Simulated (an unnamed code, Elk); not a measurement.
## Deep levels in MoF$_{3}$

```
Mo F
1.0
     3.89850    0.00000    0.00000
     0.00000    3.89850    0.00000
     0.00000    0.00000    3.89850
Mo F
1 3
Cartesian
  0.0000 0.0000 0.0000
  1.9492 0.0000 0.0000
  0.0000 1.9492 0.0000
  0.0000 0.0000 1.9492
```

Atoms are numbered in the order listed.

The cell comes from COD entry 2311072, which wasn't checked; take it as a given geometry.

Spin polarisation is left out, and whether a magnetic state lies lower isn't shown here.

Method: DFT, PBE, all-electron APW+lo, Dirac cores, scalar-relativistic bands in Elk 11.2.3 with local patches.

Sampling and basis: a Γ-centred 8×8×8 k mesh, Fermi–Dirac smearing of 0.0816 eV, R·Kmax = 8 on the mean sphere radius, lmax = 10, no spin polarisation; the unnamed code's LAPW agrees with Elk's plain run of this crystal in finding no gap (where the two part, Elk's levels and gaps are left out).

Levels are Kohn–Sham eigenvalues in eV below the Fermi level. Cores are solved by the Dirac equation on point nuclei, without Breit or QED terms; the bands are scalar-relativistic. These are initial-state values: measured binding energies are usually larger (except deep s levels of the heaviest atoms), while splittings and shifts carry over better.

F2 (sphere radius 1.46 bohr, 7.90 e inside): 1s 658.07

Problem. List the core levels of Mo1.

Solution. 1s 19811.2, 2s 2795.9, 2p1/2 2571.8, 2p3/2 2465.3, 3s 474.32, 3p1/2 389.08, 3p3/2 371.53, 3d3/2 220.91, 3d5/2 217.59.

Problem. What are the spin–orbit splittings of the core shells of Mo1?

Solution. 2p 106.5 eV, 3p 17.6 eV, 3d 3.3 eV.

Wall time with 4 atoms in the input: unnamed code, 59 s, on one thread (processor not recorded). Time covers all that its run computed. The unnamed code was a development build.
